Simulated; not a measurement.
## Pb: relaxation of cell and atoms with PBEsol

The system is Pb.

```
Pb
1.0
     3.48000    0.00000    0.00000
    -1.74000    3.01377    0.00000
     0.00000    0.00000    5.59000
Pb
2
Direct
  0.66667 0.33333 0.75000
  0.33333 0.66667 0.25000
```

This isn't the form of Pb at room conditions, which is fcc.

| Item | Value |
| --- | --- |
| Program | unnamed code |
| Task | relaxation of cell and atoms |
| Functional | PBEsol |
| Potentials or basis | built-in PAW |
| Cutoff | 420 eV (not typed: the program's choice for these potentials) |
| k mesh | 9 × 9 × 5 |
| Occupations | fermi-dirac, width 0.05 eV |
| Spin | no spin polarisation |
| Target pressure | 30 GPa |
| Target pressure (GPa) | 30 |

```yaml
Relaxed_volume: 22.10 Å³/atom
Relaxed_cell: a = 3.124 Å, b = 3.124 Å, c = 5.228 Å, α = 90.00°, β = 90.00°, γ = 120.00°
Space_group_after_relaxing_to_0.05_Å: P6_3/mmc (No. 194)
Energy_change_on_relaxing_the_enthalpy_is_what_falls: +528.0 meV/atom
Ionic_steps: 7
Pressure_after_relaxing: 30.0 GPa
Band_gap_on_the_k_mesh: none (metal or under the smearing width)
```

The path:
```csv
step,energy change (eV),largest force (eV/Å),volume (Å³)
1,0.0000,0.0000,58.63
2,0.2640,0.0000,50.80
3,1.0316,0.0000,44.33
4,1.0681,0.0000,44.13
5,1.0589,0.0000,44.17
6,1.0549,0.0000,44.20
7,1.0560,0.0000,44.20
```

Final structure:
```
Pb
1.0
     3.12418    0.00000    0.00000
    -1.56209    2.70562    0.00000
     0.00000    0.00000    5.22845
Pb
2
Direct
  0.66667 0.33333 0.75000
  0.33333 0.66667 0.25000
```

Levels at points of the mesh, in eV from the Fermi level:
| k point | band 12 | band 13 | band 14 | band 15 | band 16 | band 17 |
| --- | --- | --- | --- | --- | --- | --- |
| (0.00, 0.00, 0.00) | -8.60 | -5.98 | 8.05 | 8.05 | 9.36 | 9.63 |

It took 7.2 s on 2 threads of Arm Neoverse V2, with other jobs on the host, peak memory 0.34 GiB.

Caveat: the volume moved by over 15 %; the plane-wave basis is chosen anew once the cell has moved, so the energies of steps on either side of that aren't comparable; the PAW data sets come from PBE, with cores solved anew for the run's functional, which leaves a small shift of forces and pressure. Spin-orbit coupling is left out, which matters for the levels of Pb.
